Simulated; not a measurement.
## Al2CoO4 — field gradients at the nuclei

The cell is a computed structure from the Materials Project (it need not be an observed phase) whose atoms were relaxed with PBE, the cell held.

Space group Fd-3m:1 (No. 227); a = 8.0804 Å.

```csv
site,Wyckoff,site symmetry,x,y,z
Al,16d,.-3m,0.3750,0.1250,0.8750
Co,8a,-43m,0.5000,0.5000,0.0000
O,32e,.3m,0.6110,0.8890,0.1110
```

One atom of each set is listed; the run and its k-mesh use a cell of 14 atoms with edges of 5.71, 5.71, 5.71 Å.

All values are calculated (DFT, LDA, plane waves and PAW, scalar-relativistic, collinear spin, 420 eV cutoff, Γ-centred 7×7×7 k-points, Fermi–Dirac smearing 0.02 eV), not measured. Start moments as typed (μB): 3 on each Co, none on the rest.

Conventions: |V_zz| ≥ |V_yy| ≥ |V_xx|, η = (V_xx − V_yy)/V_zz, C_Q = eQV_zz/h.

²⁷Al: I = 5/2, Q = 146.6 mb; ⁵⁹Co: I = 7/2, Q = 420.0 mb; 17O: I = 5/2, Q = -25.58 mb. Q values from Pyykkö, Mol. Phys. 116, 1328 (2018).

Question: Give the quadrupolar parameters of the distinct sites.

Answer: 

```csv
site,atoms,first shell,V_zz (10²¹ V/m²),η,C_Q (MHz)
Al,4,6 O at 1.91 Å,-0.95,0.00,-3.36
Co,2,4 O at 1.95 Å,0.00,–,0
O,8,"3 Al at 1.91 Å, 1 Co at 1.95 Å",1.78,0.00,-1.10
```

An axis of threefold or higher order runs through Al and O, so V_zz lies along it and η is zero. Co sits on a cubic site, where every gradient vanishes.

At this cell the LDA pressure is -6 GPa, so with LDA the cell would shrink if it were relaxed. Runs of this kind can end above the lowest electronic state. With a gap of 0.3 eV on this mesh, small gradients can still move by 0.1 × 10²¹ V/m² or more as the k-mesh gets denser. Measured CoAl2O4 orders antiferromagnetically, but in this run all moments are parallel, as the start or the cell imposes: fields and spin densities carried over to other atoms belong to this order alone, and gaps, moments and gradients can differ too.

Time and hardware: the run behind this (14 atoms in its input) took 15 s (wall time) on 4 threads of Intel Xeon Platinum 8259CL (Skylake/Cascade Lake), with a peak memory of 0.79 GiB. Launch command: `dft run input.yaml --threads 4 --pin off --max-ram 8192MiB --backend cpu --events-out ev --progress --plain --runs-dir out`. The host was shared, so the time is rough. The program was a development build.
